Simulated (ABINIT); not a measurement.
# Ti (Im-3m) in ABINIT: settings compared

Aim: see how the results for Ti move with the level of theory and the settings. Levels: LDA, PBEsol, r2SCAN. Tasks: equation of state.

All numbers are computed with ABINIT 10.8.3 (patched build); they aren't measurements. Logs are shortened: lines on timing, memory, paths and dates and some standing lists are left out, and cuts for length are marked. The log counts tension as positive stress, the text compression.

### 1 Starting point

The structure is cubic, space group Im-3m (No. 229). Conventional cell: a = 3.282 Å, b = 3.282 Å, c = 3.282 Å, α = 90.00°, β = 90.00°, γ = 90.00°. Ti (site symmetry m-3m) has 8 Ti at 2.84 Å as nearest neighbours.

This isn't the form of Ti at room conditions, which is hcp.

### 2 Equation of state, LDA

Contents of run.abi:

```
# Datasets: one volume each
ndtset 7
getwfk -1
scalecart1 3*0.9795861087
scalecart2 3*0.9864848297
scalecart3 3*0.9932883884
scalecart4 3*1.0000000000
scalecart5 3*1.0066227096
scalecart6 3*1.0131594038
scalecart7 3*1.0196128224

# Pseudopotentials
pp_dirpath "./"
pseudos "Ti.LDA_PW-JTH.xml"

# Structure
acell 5.3711598245 5.3711598245 5.3711598245
rprim
    -0.5773502692     0.5773502692     0.5773502692
     0.5773502692    -0.5773502692     0.5773502692
     0.5773502692     0.5773502692    -0.5773502692
ntypat 1
znucl 22
natom 1
typat 1
xred
     0.0000000000     0.0000000000     0.0000000000

# Plane-wave basis
ecut 15.0
pawecutdg 30.0

# k points
kptopt 1
ngkpt 11 11 11
nshiftk 1
shiftk 0.0 0.0 0.0

# Exchange and correlation
ixc 7

# Bands and occupations
nband 10
occopt 3
tsmear 0.00183747

# SCF cycle
nstep 100
tolvrs 1.0e-9

# Output
iomode 3
prtwf 1
prtden 0
prteig 0
prtebands 0
enunit 2
```

Potentials or basis: JTH PAW LDA v2.0.

Started as:

```console
$ abinit run.abi > log 2>&1
```

run.abo:

```text
.Version 10.8.3 of ABINIT
 DATASET    1 : space group Im -3 m (#229); Bravais cI (body-center cubic)
================================================================================
 Values of the parameters that define the memory need for DATASET  1.
     intxc =       0    ionmov =       0      iscf =      17    lmnmax =      18
     lnmax =       6     mgfft =      20  mpssoang =       3    mqgrid =    3001
     natom =       1  nloc_mem =       2    nspden =       1   nspinor =       1
    nsppol =       1      nsym =      48    n1xccc =       1    ntypat =       1
    occopt =       3   xclevel =       1
       mpw =         323          nfft =        8000          nkpt =          56
 PAW method is used; the additional fine FFT grid is defined by:
   mgfftf=        27    nfftf =     19683
================================================================================
================================================================================
[... 71 lines left out ...]
 DATASET    7 : space group Im -3 m (#229); Bravais cI (body-center cubic)
================================================================================
 Values of the parameters that define the memory need for DATASET  7.
     intxc =       0    ionmov =       0      iscf =      17    lmnmax =      18
     lnmax =       6     mgfft =      20  mpssoang =       3    mqgrid =    3001
     natom =       1  nloc_mem =       2    nspden =       1   nspinor =       1
    nsppol =       1      nsym =      48    n1xccc =       1    ntypat =       1
    occopt =       3   xclevel =       1
       mpw =         370          nfft =        8000          nkpt =          56
 PAW method is used; the additional fine FFT grid is defined by:
   mgfftf=        30    nfftf =     27000
================================================================================
================================================================================

--------------------------------------------------------------------------------
------------- Echo of variables that govern the present computation ------------
--------------------------------------------------------------------------------
 -outvars: echo values of preprocessed input variables --------
            acell      5.3711598245E+00  5.3711598245E+00  5.3711598245E+00 Bohr
              amu      4.78800000E+01
             ecut      1.50000000E+01 Hartree
           enunit           2
           getwfk          -1
                       outvar_i_n : Printing only first  50 k-points.
              ixc           7
           jdtset        1    2    3    4    5    6    7
                       outvar_i_n : Printing only first  50 k-points.
         kptrlatt       11    0    0      0   11    0      0    0   11
          kptrlen1     5.78766491E+01
          kptrlen2     5.82842445E+01
          kptrlen3     5.86862175E+01
          kptrlen4     5.90827581E+01
          kptrlen5     5.94740460E+01
          kptrlen6     5.98602519E+01
[... 44 lines left out ...]
           tolvrs      1.00000000E-09
           tsmear      1.83747000E-03 Hartree
            typat      1
           useylm           1
                       outvars : Printing only first  50 k-points.
            znucl       22.00000

================================================================================

 chkinp: Checking input parameters for consistency, jdtset=   1.

 chkinp: Checking input parameters for consistency, jdtset=   2.
[... 40 lines left out ...]
 getcut: wavevector=  0.0000  0.0000  0.0000  ngfft=  27  27  27
         ecut(hartree)=     30.000   => boxcut(ratio)=   2.00714

--- Pseudopotential description ------------------------------------------------
- pspini: atom type   1  psp file is ./Ti.LDA_PW-JTH.xml
 Pseudopotential format is: paw10
 basis_size (lnmax)=  6 (lmn_size= 18), orbitals=   0   0   1   1   2   2
 Spheres core radius: rc_sph= 2.30802695
 Shapefunction is BESSEL type: shapef(r,l)=aa(1,l)*jl(q(1,l)*r)+aa(2,l)*jl(q(2,l)*r)
 Radius for shape functions =  2.01037111
 Compensation charge density is not taken into account in XC energy/potential

   2.98460174E+02                                ecore*ucvol(ha*bohr**3)
--------------------------------------------------------------------------------

================================================================================

--- !BeginCycle
iteration_state: {dtset: 1, }
solver: {iscf: 17, nstep: 100, nline: 4, wfoptalg: 10, }
tolerances: {tolvrs: 1.00E-09, }
...
[... 1261 lines left out ...]
-Cartesian components of stress tensor (GPa)         [Pressure= -1.4902E+01 GPa]
- sigma(1 1)=  1.49019895E+01  sigma(3 2)=  0.00000000E+00
- sigma(2 2)=  1.49019895E+01  sigma(3 1)=  0.00000000E+00
- sigma(3 3)=  1.49019895E+01  sigma(2 1)=  0.00000000E+00

== END DATASET(S) ==============================================================
================================================================================

 -outvars: echo values of variables after computation  --------
            acell      5.3711598245E+00  5.3711598245E+00  5.3711598245E+00 Bohr
           etotal1    -5.8723961853E+01
           etotal2    -5.8723470512E+01
           etotal3    -5.8722818332E+01
           etotal4    -5.8722020553E+01
           etotal5    -5.8721089933E+01
           etotal6    -5.8720040587E+01
           etotal7    -5.8718883582E+01
            fcart1    -0.0000000000E+00 -0.0000000000E+00 -0.0000000000E+00
            fcart2    -0.0000000000E+00 -0.0000000000E+00 -0.0000000000E+00
            fcart3    -0.0000000000E+00 -0.0000000000E+00 -0.0000000000E+00
            fcart4    -0.0000000000E+00 -0.0000000000E+00 -0.0000000000E+00
            fcart5    -0.0000000000E+00 -0.0000000000E+00 -0.0000000000E+00
            fcart6    -0.0000000000E+00 -0.0000000000E+00 -0.0000000000E+00
            fcart7    -0.0000000000E+00 -0.0000000000E+00 -0.0000000000E+00
            rprim1    -5.6556430356E-01  5.6556430356E-01  5.6556430356E-01
                       5.6556430356E-01 -5.6556430356E-01  5.6556430356E-01
                       5.6556430356E-01  5.6556430356E-01 -5.6556430356E-01
[... 17 lines left out ...]
                       5.8867373749E-01  5.8867373749E-01 -5.8867373749E-01
           strten1     1.6998129789E-04  1.6998129789E-04  1.6998129789E-04
                       0.0000000000E+00  0.0000000000E+00  0.0000000000E+00
           strten2     2.4102144496E-04  2.4102144496E-04  2.4102144496E-04
                       0.0000000000E+00  0.0000000000E+00  0.0000000000E+00
           strten3     3.0546320315E-04  3.0546320315E-04  3.0546320315E-04
                       0.0000000000E+00  0.0000000000E+00  0.0000000000E+00
           strten4     3.6366449256E-04  3.6366449256E-04  3.6366449256E-04
                       0.0000000000E+00  0.0000000000E+00  0.0000000000E+00
           strten5     4.1627215015E-04  4.1627215015E-04  4.1627215015E-04
                       0.0000000000E+00  0.0000000000E+00  0.0000000000E+00
           strten6     4.6368788816E-04  4.6368788816E-04  4.6368788816E-04
                       0.0000000000E+00  0.0000000000E+00  0.0000000000E+00
           strten7     5.0650832891E-04  5.0650832891E-04  5.0650832891E-04
                       0.0000000000E+00  0.0000000000E+00  0.0000000000E+00
 Calculation completed.
```

It took 23 s on 1 thread of Arm Neoverse V2, shared host; peak memory 0.1 GiB.

Results:

```
Equilibrium volume : 15.89 Å³/atom (rough: see the caveat)
Bulk modulus       : 121 GPa (rough)
```

Energy against volume, from the lowest point:
| volume (Å³/atom) | energy (meV/atom) |
| --- | --- |
| 16.616 | 0.00 |
| 16.969 | 13.37 |
| 17.323 | 31.12 |
| 17.676 | 52.83 |
| 18.030 | 78.15 |
| 18.383 | 106.70 |
| 18.737 | 138.19 |

Caveat: pressures at fixed basis lie under the slope of the energies; the minimum lies near or beyond the end of the volumes run.

### 3 Equation of state, PBEsol

Edit run.abi of step 2 so:

```diff
@@ -13,3 +13,3 @@
 pp_dirpath "./"
-pseudos "Ti.LDA_PW-JTH.xml"
+pseudos "Ti.GGA_PBE-JTH.xml"
 
@@ -31,2 +31,3 @@
 pawecutdg 30.0
+pawxcdev 0
 
@@ -39,3 +40,3 @@
 # Exchange and correlation
-ixc 7
+ixc -116133
```

Potentials or basis: JTH PAW PBE v2.0.

Started as:

```console
$ abinit run.abi > log 2>&1
```

It took 37 s on 1 thread of Arm Neoverse V2, shared host; peak memory 0.12 GiB.

The run converged. Its results:

- Equilibrium volume: 16.56 Å³/atom (rough: see the caveat)
- Bulk modulus: 112 GPa (rough)

Energy against volume, from the lowest point:
```
volume (Å³/atom)  energy (meV/atom)
          16.616               0.00
          16.969               3.38
          17.323              11.50
          17.676              23.90
          18.030              40.25
          18.383              60.17
          18.737              83.34
```

Caveat: pressures at fixed basis lie under the slope of the energies; the minimum lies near or beyond the end of the volumes run; the PAW data sets were made with another functional, which shifts forces and pressure a little.

### 4 Equation of state, r2SCAN

Edit run.abi of step 3 so:

```diff
@@ -29,5 +29,4 @@
 # Plane-wave basis
-ecut 15.0
-pawecutdg 30.0
-pawxcdev 0
+ecut 18.0
+pawecutdg 36.0
 
@@ -40,3 +39,5 @@
 # Exchange and correlation
-ixc -116133
+ixc -497498
+usekden 1
+pawxcdev 0
 
@@ -49,3 +50,3 @@
 nstep 100
-tolvrs 1.0e-9
+tolvrs 1.0e-7
```

Started as:

```console
$ abinit run.abi > log 2>&1
```

Wall time 2.2 min (1 thread of Arm Neoverse V2, shared host); peak memory 0.13 GiB.

Results (log left out):

| Item | Value |
| --- | --- |
| Equilibrium volume | 17.31 Å³/atom (rough: see the caveat) |
| Bulk modulus | 134 GPa (rough) |

Energy against volume, from the lowest point:
```csv
volume (Å³/atom),energy (meV/atom)
16.616,13.10
16.969,3.28
17.323,0.00
17.676,2.11
18.030,11.16
18.383,23.02
18.737,37.72
```

Caveat: pressures at fixed basis lie under the slope of the energies; the fit is doubtful: noisy points or a state that changes with volume; the PAW data sets were made with another functional, which shifts forces and pressure a little.
